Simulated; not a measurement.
# CdAu: under pressure

The task here is to estimate one member of a computed series from the others.

The COD cell was measured well above room temperature, so it is larger than a cold one.

Computed with an electronic-structure code (DFT PBE, scalar-relativistic, plane waves, PAW, unless a step's input says otherwise).

1 further run of the same task is left out (set aside as unsound or not needed).

## The structure to begin with

It takes space group Pm-3m (No. 221, cubic). Conventional cell: a = 3.388 Å, b = 3.388 Å, c = 3.388 Å, α = 90.00°, β = 90.00°, γ = 90.00°. Around Cd (site symmetry m-3m) lie 8 Au at 2.93 Å. Au (site symmetry m-3m) is surrounded by 8 Cd at 2.93 Å.

Structure file:

```cif
data_structure
_symmetry_space_group_name_H-M 'Pm-3m'
_symmetry_Int_Tables_number 221
_cell_length_a 3.3882
_cell_length_b 3.3882
_cell_length_c 3.3882
_cell_angle_alpha 90.000
_cell_angle_beta 90.000
_cell_angle_gamma 90.000
_cell_volume 38.90
loop_
_atom_site_label
_atom_site_type_symbol
_atom_site_symmetry_multiplicity
_atom_site_Wyckoff_symbol
_atom_site_fract_x
_atom_site_fract_y
_atom_site_fract_z
_atom_site_occupancy
Cd1 Cd 1 b 0.50000 0.50000 0.50000 1
Au1 Au 1 a 0.00000 0.00000 0.00000 1
```

This cell was relaxed beforehand with the same method: volume 19.45 Å³/atom, gap on the mesh none (metal).

Set-up of the first run:

Contents of input.yaml:

```yaml
crystal:
  lattice:
    - [3.4098203261, 0.0, 0.0]
    - [0.0, 3.4098203261, 0.0]
    - [0.0, 0.0, 3.4098203261]
  atoms:
    - { symbol: Cd, position: [0.5, 0.5, 0.5] }
    - { symbol: Au, position: [0.0, 0.0, 0.0] }
basis:
  ecutwfc: 420
kpoints:
  mp_grid: { grid: [12, 12, 12] }
hamiltonian:
  xc: pbe
scf:
  occupations: { method: gaussian, width: 0.1 }
output:
  forces: true
  stress: true
  eigenvalues: true
relax:
  adjacent_minimum: "off"
  f_tol: 0.008
  max_steps: 50
  cell: { stress_tol: 0.08, p_target: -2.0 }
```

Steps of the session up to this table: -2 GPa; Target pressure 2 GPa; 5 GPa; Target pressure 10 GPa; 20 GPa; 40 GPa.

One table of the session follows, with a row left open; its other results are not shown here.

Lengths are those of the vectors of the cell that was run:

| P (GPa) | V (Å³/atom) | a (Å) | b (Å) | c (Å) | ΔH (eV/atom) |
| --- | --- | --- | --- | --- | --- |
| -2 | 19.91 | 3.415 | 3.415 | 3.415 | -0.246 |
| 0 | 19.45 | 3.388 | 3.388 | 3.388 | 0.000 |
| 2 | ? | ? | ? | ? | ? |
| 5 | 18.54 | 3.335 | 3.335 | 3.335 | 0.592 |
| 10 | 17.86 | 3.293 | 3.293 | 3.293 | 1.159 |
| 20 | 16.83 | 3.229 | 3.229 | 3.229 | 2.243 |
| 40 | 15.48 | 3.140 | 3.140 | 3.140 | 4.253 |

Q: Estimate the row for P (GPa) = 2 from the others.

Worked estimate for «V (Å³/atom)». A straight line through the neighbours (0, 19.45) and (5, 18.54) gives 19.45 + (18.54 − 19.45) × (2 − 0) / (5 − 0) = 19.09; a parabola fitted to 4 rows on both sides gives 19.06.

**Answer.** V (Å³/atom): 19.05; a (Å): 3.365; b (Å): 3.365; c (Å): 3.365; ΔH (eV/atom): 0.240. In «V (Å³/atom)» the line misses by +0.04 and the parabola by +0.01.

ΔH is E + PV over the energy at zero pressure; a, b and c are the vectors of the computed cell. 

To keep in mind: Other structures may take over in this range; these runs cannot find them.

Run times: 7 timed runs behind this (inputs of 2 atoms) needed 9.3 to 22 s of wall time each (median 16 s), on 1 to 2 threads of Arm Neoverse V2 (where recorded). For example: PBE cell relaxation, 9.3 s on 2 threads. Some hosts were shared, and the program was a development build.
